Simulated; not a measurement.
TiRh:

```
Rh Ti
1.0
     2.98800    0.00000    0.00000
     0.00000    2.98800    0.00000
     0.00000    0.00000    3.35000
Rh Ti
1 1
Direct
  0.00000 0.00000 0.00000
  0.50000 0.50000 0.50000
```

```yaml
Program: an electronic-structure code
Task: single point
Functional: PBE
Potentials_or_basis: all-electron LAPW, scalar-relativistic
Cutoff: 264 eV (chosen from the basis error)
Basis_error_allowed: 0.001 eV/atom
k_mesh: 9 × 9 × 8
Occupations: fermi-dirac, width 0.05 eV
Spin: no spin polarisation
```

On this cell: pressure 0.5 GPa; largest force under 0.003 eV/Å; band gap on the k mesh none (metal or under the smearing width).

The same run follows on a disturbed copy (atoms moved at random, drawn with an rms of 0.05 Å):

```
CELL_PARAMETERS angstrom
2.98800 0.00000 0.00000
0.00000 2.98800 0.00000
0.00000 0.00000 3.35000
ATOMIC_POSITIONS crystal
Rh 0.99333 0.00013 0.00863
Ti 0.48819 0.50090 0.50897
```

**Question.** What changes?

**Answer.** The energy (extrapolated to zero smearing) moves by +0.2 meV/atom; pressure 0.5 GPa; largest force 0.061 eV/Å; band gap on the k mesh none (metal or under the smearing width).

Forces in eV/Å, atoms in the order of the input:
```
Rh  -0.061  0.009  0.005
Ti   0.061 -0.009 -0.005
```

Stress tensor (GPa, compression positive):
```
-0.40  0.00  0.00
 0.00 -0.38  0.00
 0.00  0.00  2.39
```

Of two timed runs behind this (PBE single point; inputs of 2 atoms), the shorter needed 11 s of wall time and the longer 69 s, on one thread of Intel Xeon 6975P-C (Granite Rapids). Launch command: `dft run input.yaml --threads 1 --pin off --max-ram 3072MiB --backend cpu --events-out ev --progress --plain --runs-dir out`. The hosts were shared, so the times are rough. The program was a development build.
